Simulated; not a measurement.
# TeRh (P6_3/mmc): notebook

The runs below take TeRh through band structure, with LDA, LDA+U.

Everything below comes from runs of the program. Logs are shortened: lines on timing, memory, paths and dates and some standing lists are left out, and cuts for length are marked.

## Step 1: The structure

It takes space group P6_3/mmc (No. 194, hexagonal). The conventional cell has a = 3.990 Å, b = 3.990 Å, c = 5.660 Å, α = 90.00°, β = 90.00°, γ = 120.00°. Te (site symmetry -6m2) has 6 Rh at 2.70 Å as nearest neighbours. Rh (site symmetry -3m) has 6 Te at 2.70 Å and 2 Rh at 2.83 Å as nearest neighbours.

## Step 2: Band structure, LDA

input.yaml reads:

```yaml
crystal:
  lattice:
    - [3.99, 0.0, 0.0]
    - [-1.995, 3.4554413611, 0.0]
    - [0.0, 0.0, 5.66]
  atoms:
    - { symbol: Te, position: [0.6666666667, 0.3333333333, 0.75] }
    - { symbol: Te, position: [0.3333333333, 0.6666666667, 0.25] }
    - { symbol: Rh, position: [0.0, 0.0, 0.5] }
    - { symbol: Rh, position: [0.0, 0.0, 0.0] }
hamiltonian:
  xc: lda
  pseudopotentials: { kind: paw }
kpoints:
  mp_grid: { grid: [8, 8, 5] }
  band_path:
    path:
      - [[0.0, 0.0, 0.0], [0.5, 0.0, 0.0], [0.3333333333, 0.3333333333, 0.0], [0.0, 0.0, 0.0], [0.0, 0.0, 0.5], [0.5, 0.0, 0.5], [0.3333333333, 0.3333333333, 0.5], [0.0, 0.0, 0.5]]
      - [[0.5, 0.0, 0.5], [0.5, 0.0, 0.0]]
      - [[0.3333333333, 0.3333333333, 0.0], [0.3333333333, 0.3333333333, 0.5]]
    npoints: 14
scf:
  occupations: { method: fermi_dirac, width: 0.05 }
  n_extra_bands: 10
output:
  forces: true
  stress: true
  eigenvalues: true
  fatbands: true
```

Potentials or basis: built-in PAW.

The run is started by

```console
> dft run input.yaml --threads 2 --pin off --max-ram 5632MiB --backend cpu --events-out ev --progress --plain --runs-dir out
```

Output:

```text
Warning: RAYON_NUM_THREADS=2 ignored (pool sized by the plan → 2); use --threads N
scf.n_extra_bands = 10 over 33 filled bands (N_el = 66.0): the run solves 43 bands
Engine: dft, aarch64-unknown-linux-gnu
Pseudopotentials: kind: paw
Pseudopotential: Te, paw, valence charge 16, recommended cutoff 420 eV (normal), Te.paw
Pseudopotential: Rh, paw, valence charge 17, recommended cutoff 420 eV (normal), Rh.paw
Functional definition: SPW92
  exchange = slater_x
  correlation = pw_c
Crystal: 4 atoms, lattice volume = 78.036 Å³
Basis set: ecut = 420 eV, 1543 PW (Γ)
Bands: 43, of which v1, the nominal top of the filled ones, is band 33 counted from 1 (32 counted from 0)
Symmetry: 24 space group operations
Space group: P63/mmc (ITA 194), of the structure as read, at distance tolerance 4.3e-5 Å
k-points: 30 of 320
Non-local potential: Te, projectors of the file, l = 0: 2, l = 1: 2, l = 2: 2, l = 3: 2
Non-local potential: Rh, projectors of the file, l = 0: 3, l = 1: 2, l = 2: 2, l = 3: 1
PAW form: soft (Blöchl's): semilocal exchange-correlation on the pseudo side does not see the compensation charge
PAW frozen core: Te, regenerated for the run's functional, and the local potential with it (the file was generated under x = pbe(κ = 0.804, μ = 0.2195149727645171), c = pbe(β = 0.06672455060314922))
PAW frozen core: Rh, regenerated for the run's functional, and the local potential with it (the file was generated under x = pbe(κ = 0.804, μ = 0.2195149727645171), c = pbe(β = 0.06672455060314922))
PAW one-centre angular grid: Te, 590 points (default); XC on 64 Gauss nodes
PAW one-centre angular grid: Rh, 590 points (default); XC on 64 Gauss nodes
Initial density: superposition of atomic densities (neutral atoms: chi_scale 0, normalization atom), corrected by the library's trained network
Initial wavefunctions: pseudopotential atomic-orbital guess
Functional: x = slater, c = lda
SCF iter   1: F=—  HF=-26212.973258 eV  |F-HF|=—  |Δ(HF+E_count)|=         —  Δρ=1.02e-2  dr2=7.51e-2  ethr=1.77e-3  ⟨swp⟩=6.5  Hψ=5290  notcnv=0  defer=20
preconditioner: auto → LDOS  [metal: Δε(μ)=0.027 eV  Ē_g=9.795 eV  σ=0.050 eV  W_gap=0.13  n_scr=22 (ndim 8)  ℏωp=23.0 eV  f_vac=0.010  D(μ)=3.43/eV (n_scr^D=22)  β→1.0]
SCF iter   2: F=—  HF=-26212.961011 eV  |F-HF|=—  |Δ(HF+E_count)|=   1.22e-2  Δρ=3.11e-3  dr2=6.58e-3  ethr=1.14e-4  ⟨swp⟩=3.0  Hψ=2681  notcnv=0  defer=79
preconditioner: auto → Kerker (q_TF=auto, 2.653 Å⁻¹)  [metal: Δε(μ)=0.046 eV  Ē_g=9.820 eV  σ=0.050 eV  W_gap=0.22  n_scr=22 (ndim 8)  ℏωp=23.0 eV  f_vac=0.009  D(μ)=3.32/eV (n_scr^D=22)  β→0.5]
SCF iter   3: F=—  HF=-26212.957747 eV  |F-HF|=—  |Δ(HF+E_count)|=   3.26e-3  Δρ=1.08e-3  dr2=8.77e-4  ethr=9.97e-6  ⟨swp⟩=2.0  Hψ=1960  notcnv=0  defer=79
SCF iter   4: F=—  HF=-26212.957398 eV  |F-HF|=—  |Δ(HF+E_count)|=   3.49e-4  Δρ=2.69e-4  dr2=9.28e-5  ethr=1.33e-6  ⟨swp⟩=2.0  Hψ=1627  notcnv=0  defer=79
SCF iter   5: F=—  HF=-26212.957366 eV  |F-HF|=—  |Δ(HF+E_count)|=   3.15e-5  Δρ=7.73e-5  dr2=4.59e-6  ethr=1.41e-7  ⟨swp⟩=2.0  Hψ=1644  notcnv=0  defer=79
SCF iter   6: F=—  HF=-26212.957364 eV  |F-HF|=—  |Δ(HF+E_count)|=   2.16e-6  Δρ=1.37e-5  dr2=2.26e-7  ethr=6.96e-9  ⟨swp⟩=2.0  Hψ=1685  notcnv=0  defer=79
SCF iter   7: F=-26212.957364 eV  HF=-26212.957364 eV  |F-HF|=1.34e-8  |Δ(HF+E_count)|=   3.58e-8  Δρ=5.06e-6  dr2=3.55e-8  ethr=1.52e-10  ⟨swp⟩=9.7  Hψ=5725  notcnv=0
SCF 1 converged in 7 iterations: F = -26212.957364 eV  dr2 = 3.55e-8
NSCF: frozen V_eff on 129 k-points
SCF converged after 7 iterations
Free energy (F): -26212.957364 eV
Harris-Foulkes:  -26212.957364 eV  (|F-HF|=1.34e-8)
Internal energy: -26212.930928 eV  (E = F + TS)
E sigma→0 (E₀):  -26212.944146 eV
Entropy (-TS):   -0.026436 eV (-6.609 meV/atom)
Fermi energy:    16.396443 eV
--- Per-component energies (eV) ---
  E_band       = -674.227194
  E_kinetic    = 1522.367322
  E_local      = -5827.858634  (includes V_loc(G=0)·N_el)
  E_nonlocal   = 118.540459
  E_hartree    = 2802.567408
  E_xc         = -691.686985
  E_vxc        = -769.853465  (∫ρ·V_xc dr)
  E_paw        = -15953.808296  (= ΣΔE_a)
  E_vpaw       = -1322.549039  (= ΣTr[D̂ρ^β])
  E_aug_tail   = 0.001179  (compensation charges beyond the density's cutoff)
  E_ewald      = -8185.655669
  E_core_change = 2.602287  (= ΣΔE_core)
  E_smearing   = -0.026436  (= −TS)
  E_closure    = 0.000000  (closes the sum)
  Σ components = -26212.957364   (vs F -26212.957364, Δ=0.00e0)
--- Forces (eV/Å), atoms counted from 1 ---
  atom   1  Te    -0.00000000    -0.00000000     0.00000000
  atom   2  Te    -0.00000000     0.00000000    -0.00000000
  atom   3  Rh     0.00000000    -0.00000000     0.00000000
  atom   4  Rh     0.00000000     0.00000000    -0.00000000
  max |Σ_I F_I| component: 6.94e-18 eV/Å
--- Stress (GPa, compression-positive) ---
       -2.364634       0.000000       0.000000
        0.000000      -2.364634       0.000000
        0.000000       0.000000      -4.655623
  P = ⅓ Tr σ = -3.1283 GPa (-31.283 kbar)
--- Band table (eV; the first three rows and the last of 30) ---
  k-point 0: bands = ["-61.7897", "-61.7692", "-29.9726", "-29.7884", "-29.7884", "-29.7626", "-29.7626", "-29.7247", "-21.3097", "-21.3097", "-21.2999", "-21.2986", "-21.2956", "-21.2956", "-21.2920", "-21.2920", "-21.2898", "-21.2898", "2.2291", "4.8086", "9.2896", "10.8647", "10.8647", "12.1582", "13.1784", "13.1784", "13.7189", "13.7189", "15.0602", "15.0602", "15.3822", "15.3822", "16.7640", "17.2916", "18.9051", "19.4556", "19.4556", "20.8592", "21.9086", "21.9086", "25.2323", "25.3315", "25.3315"]
  k-point 1: bands = ["-61.7878", "-61.7712", "-29.9493", "-29.7859", "-29.7859", "-29.7651", "-29.7651", "-29.7487", "-21.3080", "-21.3080", "-21.2997", "-21.2987", "-21.2953", "-21.2953", "-21.2934", "-21.2934", "-21.2903", "-21.2903", "2.3934", "4.3935", "9.9149", "11.0258", "11.0258", "12.3110", "13.1461", "13.1461", "13.3027", "13.3027", "14.6379", "14.6379", "15.9523", "16.2917", "16.2917", "16.5279", "19.2356", "19.2356", "19.5579", "21.6328", "22.1320", "22.1320", "24.6100", "24.6100", "24.6546"]
  k-point 2: bands = ["-61.7826", "-61.7763", "-29.8878", "-29.8112", "-29.7795", "-29.7795", "-29.7715", "-29.7715", "-21.3037", "-21.3037", "-21.2994", "-21.2990", "-21.2983", "-21.2983", "-21.2934", "-21.2934", "-21.2917", "-21.2917", "2.8689", "3.5930", "11.2580", "11.4976", "11.4976", "12.2409", "12.2409", "12.3340", "13.6504", "13.6504", "14.1405", "14.1405", "14.9433", "15.3758", "17.5136", "17.5136", "18.5667", "18.5667", "20.7058", "21.9809", "22.7108", "22.7108", "23.5500", "23.5500", "23.6951"]
  k-point 29: bands = ["-61.7824", "-61.7761", "-29.8874", "-29.8113", "-29.7843", "-29.7828", "-29.7761", "-29.7749", "-21.3053", "-21.3042", "-21.3037", "-21.2989", "-21.2940", "-21.2937", "-21.2913", "-21.2912", "-21.2903", "-21.2888", "4.1836", "4.2113", "10.0046", "10.2092", "10.8795", "11.4902", "12.0428", "12.1247", "13.6654", "14.0700", "14.1261", "14.3979", "14.7796", "14.9295", "15.3273", "15.7022", "18.6642", "19.1045", "21.4591", "22.1441", "22.5674", "23.3052", "24.4736", "25.0219", "25.7972"]
```

It took 10 s on 2 threads of Arm Neoverse V2, shared host; peak memory 0.45 GiB.

Results:

```yaml
Free_energy: -26212.9574 eV
Pressure: -3.1 GPa
Band_gap_on_the_k_mesh: none (metal or under the smearing width)
```

Levels at the corners of the path, in eV from the Fermi level:
```tsv
point	band 30	band 31	band 32	band 33	band 34	band 35	band 36	band 37
Γ	-1.34	-1.01	-1.01	0.37	0.90	2.51	3.06	3.06
M	-2.05	-1.67	-1.30	-1.28	-0.36	1.97	3.25	4.14
K	-1.46	-1.46	-1.46	-0.37	-0.37	0.46	0.46	3.66
Γ	-1.34	-1.01	-1.01	0.37	0.90	2.51	3.06	3.06
A	-2.51	-1.41	-1.41	1.68	1.68	1.68	1.68	4.97
L	-1.99	-1.84	-1.84	0.26	0.26	1.46	1.46	3.60
H	-2.35	-1.38	-1.38	-1.08	-1.08	2.92	2.92	5.53
A	-2.51	-1.41	-1.41	1.68	1.68	1.68	1.68	4.97
L	-1.99	-1.84	-1.84	0.26	0.26	1.46	1.46	3.60
M	-2.05	-1.67	-1.30	-1.28	-0.36	1.97	3.25	4.14
K	-1.46	-1.46	-1.46	-0.37	-0.37	0.46	0.46	3.66
H	-2.35	-1.38	-1.38	-1.08	-1.08	2.92	2.92	5.53
```

Caveat: spin-orbit coupling is left out, which moves the levels of the heavy elements; the PAW data sets come from PBE, with cores solved anew for the run's functional, which leaves a small shift of forces and pressure.

## Step 3: Band structure, LDA+U

input.yaml, as its differences from that of step 2:

```diff
@@ -13,2 +13,3 @@
   pseudopotentials: { kind: paw }
+  hubbard: { sites: [{ species: Rh, l: d, u_eff: 1.0 }] }
 kpoints:
@@ -28,2 +29,2 @@
   eigenvalues: true
-  fatbands: true
+  fatbands: false
```

Potentials or basis: built-in PAW.

The run is started by

```console
> dft run input.yaml --threads 2 --pin off --max-ram 5632MiB --backend cpu --events-out ev --progress --plain --runs-dir out
```

Run time: 8.4 s. Hardware: 2 threads of Arm Neoverse V2, shared host; peak memory 0.58 GiB.

Results (log left out):

```
Free energy            : -26211.7759 eV
Pressure               : -3.6 GPa
Band gap on the k mesh : none (metal or under the smearing width)
```

Stress tensor (GPa, compression positive):
```
-3.10  0.00  0.00
 0.00 -3.10  0.00
 0.00  0.00 -4.51
```

Levels at the corners of the path, in eV from the Fermi level:
```
point  band 30  band 31  band 32  band 33  band 34  band 35  band 36  band 37
    Γ    -1.47    -0.94    -0.94     0.42     0.82     2.59     3.09     3.09
    M    -2.12    -1.80    -1.46    -1.44    -0.34     1.98     3.30     4.25
    K    -1.63    -1.63    -1.57    -0.38    -0.38     0.47     0.47     3.76
    Γ    -1.47    -0.94    -0.94     0.42     0.82     2.59     3.09     3.09
    A    -2.73    -1.43    -1.43     1.72     1.72     1.72     1.72     5.05
    L    -2.20    -2.01    -2.01     0.28     0.28     1.50     1.50     3.69
    H    -2.52    -1.39    -1.39    -1.24    -1.24     2.97     2.97     5.61
    A    -2.73    -1.43    -1.43     1.72     1.72     1.72     1.72     5.05
    L    -2.20    -2.01    -2.01     0.28     0.28     1.50     1.50     3.69
    M    -2.12    -1.80    -1.46    -1.44    -0.34     1.98     3.30     4.25
    K    -1.63    -1.63    -1.57    -0.38    -0.38     0.47     0.47     3.76
    H    -2.52    -1.39    -1.39    -1.24    -1.24     2.97     2.97     5.61
```

Eigenvalues of the final occupation matrices:
```csv
site,spin,trace,eigenvalues
site 1,1,4.26,0.74 0.74 0.88 0.95 0.95
site 2,1,4.26,0.74 0.74 0.88 0.95 0.95
```

Caveat: spin-orbit coupling is left out, which moves the levels of the heavy elements; U without spin polarisation on a metal has little footing; the PAW data sets come from PBE, with cores solved anew for the run's functional, which leaves a small shift of forces and pressure; the U is typed as a test and isn't derived for this compound.

## Step 4: Band structure, LDA+U

input.yaml, as its differences from that of step 3:

```diff
@@ -13,3 +13,3 @@
   pseudopotentials: { kind: paw }
-  hubbard: { sites: [{ species: Rh, l: d, u_eff: 1.0 }] }
+  hubbard: { sites: [{ species: Rh, l: d, u_eff: 2.0 }] }
 kpoints:
@@ -30 +30,5 @@
   fatbands: false
+  write_density: true
+  write_potential: true
+  elf: true
+  volumetric_format: npy
```

The run is started by

```console
> dft run input.yaml --threads 2 --pin off --max-ram 5632MiB --backend cpu --events-out ev --progress --plain --runs-dir out
```

Run time: 8.9 s. Hardware: 2 threads of Arm Neoverse V2, shared host; peak memory 0.62 GiB.

The run converged. Its results:

```
Free energy            : -26210.6250 eV
Pressure               : -3.9 GPa
Band gap on the k mesh : none (metal or under the smearing width)
```

Stress tensor (GPa, compression positive):
```
-3.90  0.00  0.00
 0.00 -3.90  0.00
 0.00  0.00 -4.03
```

Levels at the corners of the path, in eV from the Fermi level:
```tsv
point	band 31	band 32	band 33	band 34	band 35	band 36
Γ	-0.88	-0.88	0.48	0.73	2.68	3.13
M	-1.95	-1.60	-1.58	-0.32	2.00	3.34
K	-1.80	-1.69	-0.38	-0.38	0.49	0.49
Γ	-0.88	-0.88	0.48	0.73	2.68	3.13
A	-1.45	-1.45	1.76	1.76	1.76	1.76
L	-2.18	-2.18	0.31	0.31	1.54	1.54
H	-1.40	-1.40	-1.39	-1.39	3.02	3.02
A	-1.45	-1.45	1.76	1.76	1.76	1.76
L	-2.18	-2.18	0.31	0.31	1.54	1.54
M	-1.95	-1.60	-1.58	-0.32	2.00	3.34
K	-1.80	-1.69	-0.38	-0.38	0.49	0.49
H	-1.40	-1.40	-1.39	-1.39	3.02	3.02
```

Eigenvalues of the final occupation matrices:
| site | spin | trace | eigenvalues |
| --- | --- | --- | --- |
| site 1 | 1 | 4.28 | 0.73 0.73 0.89 0.96 0.96 |
| site 2 | 1 | 4.28 | 0.73 0.73 0.89 0.96 0.96 |

Caveat: spin-orbit coupling is left out, which moves the levels of the heavy elements; U without spin polarisation on a metal has little footing; the PAW data sets come from PBE, with cores solved anew for the run's functional, which leaves a small shift of forces and pressure; the U is typed as a test and isn't derived for this compound.

## Step 5: The runs side by side

| level | U | hubbard projectors | double counting | gap on the mesh (eV) | pressure (GPa) |
| --- | --- | --- | --- | --- | --- |
| LDA | - | - | - | none | -3.1 |
| LDA+U | Rh d U = 1 eV | ortho-atomic (the default) | fll (the default) | none | -3.6 |
| LDA+U | Rh d U = 2 eV | ortho-atomic (the default) | fll (the default) | none | -3.9 |

Alike in all rows: task band structure; potentials or basis built-in PAW; no spin polarisation; cell as given; k mesh 8 × 8 × 5; cutoff (eV) 420; smearing fermi-dirac 0.05 eV.

Every run on the cell as given and a fine mesh finds a metal. The pressure there spans -3.9 GPa (LDA+U) to -3.1 GPa (LDA); a positive pressure means that this level wants a larger cell, a negative one a smaller.

Caveats: spin-orbit coupling is left out, which moves the levels of the heavy elements; the PAW data sets come from PBE, with cores solved anew for the run's functional, which leaves a small shift of forces and pressure; U without spin polarisation on a metal has little footing (some runs); the U is typed as a test and isn't derived for this compound (some runs).

Total energies depend on the potentials used, so only differences within one code and one set of settings carry meaning.
